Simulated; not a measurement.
ZrS2:

```
CELL_PARAMETERS angstrom
3.69138 0.00000 0.00000
-1.84569 3.19683 0.00000
0.00000 0.00000 6.04108
ATOMIC_POSITIONS crystal
Zr 0.00000 0.00000 0.00000
S 0.33333 0.66667 0.23791
S 0.66667 0.33333 0.76209
```

The cell is a database's computed one.

Base run:

```yaml
Program: an electronic-structure code
Functional: LDA
Potentials_or_basis: all-electron LAPW, scalar-relativistic
Cutoff: 200 eV
Density_cutoff: 802 eV
Basis_error_allowed: 0.002 eV/atom
k_mesh: 8 × 8 × 5
Occupations: fermi-dirac, width 0.05 eV
Spin: no spin polarisation
```

Its results: band gap on the k mesh 0.94 eV, indirect (least direct gap 1.53 eV); pressure -4.5 GPa; largest force 0.297 eV/Å.

Question: After a change of settings the same cell gave: band gap on the k mesh 1.36 eV, indirect (least direct gap 1.95 eV); pressure 0.0 GPa; largest force 0.018 eV/Å. Which change was it?
A. functional from LDA to PBE; basis error allowed from 0.002 eV/atom to 0.001 eV/atom
B. functional from LDA to PBEsol; potentials or basis from all-electron LAPW, scalar-relativistic to all-electron LAPW, non-relativistic
C. functional from LDA to r2SCAN
D. functional from LDA to PBEsol

Answer: C.

r2SCAN gives the wider gap, since meta-GGAs in the generalised Kohn-Sham scheme recover part of the derivative discontinuity.

Not every run made on this cell is shown here.

Timing: 14 timed runs behind this (inputs of 3 atoms) needed 7 to 24 s of wall time each (median 20 s), on 2 threads of various Arm Neoverse and Intel Xeon processors. For example: PBEsol single point, 7.7 s; PBE band structure, 14 s; r2SCAN band structure, 14 s; PBE single point, 21 s. This isn't a like-for-like benchmark. The hosts were shared, and the program was a development build.
